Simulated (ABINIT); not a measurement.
Here is an ABINIT 10.8.3 (patched build) calculation.

Contents of run.abi:

```
pp_dirpath "./"
pseudos "As.upf, Al.upf"

acell 3*1.0
rprim
     0.0000000000     5.3486808231     5.3486808231
     5.3486808231     0.0000000000     5.3486808231
     5.3486808231     5.3486808231     0.0000000000
ntypat 2
znucl 33 13
natom 2
typat 1 2
xred
     0.7500000000     0.7500000000     0.7500000000
     0.0000000000     0.0000000000     0.0000000000

ecut 925.187132 eV

kptopt 1
ngkpt 6 6 6
nshiftk 1
shiftk 0.0 0.0 0.0

ixc 7

nband 13
occopt 3
tsmear 0.00183747

nstep 100
tolvrs 1.0e-10

iomode 3
prtwf 0
prteig 0
prtebands 0
enunit 1
prtden 1
prtvha 1
prtvclmb 1
prtpot 1
prtelf 1
```

Potentials or basis: PseudoDojo NC SR LDA v0.4.1 standard.

Command:

```console
$ abinit run.abi > log 2>&1
```

Estimate the band gap on the k mesh.

1.35 eV, indirect (least direct gap 1.83 eV).

 LDA gaps usually lie below the measured ones, often by a third to a half.

Run time: the LDA single point behind this (2 atoms in its input) took 17 s of wall time on one thread of Intel Xeon Platinum 8488C (Sapphire Rapids). The host was shared, so the time is rough.
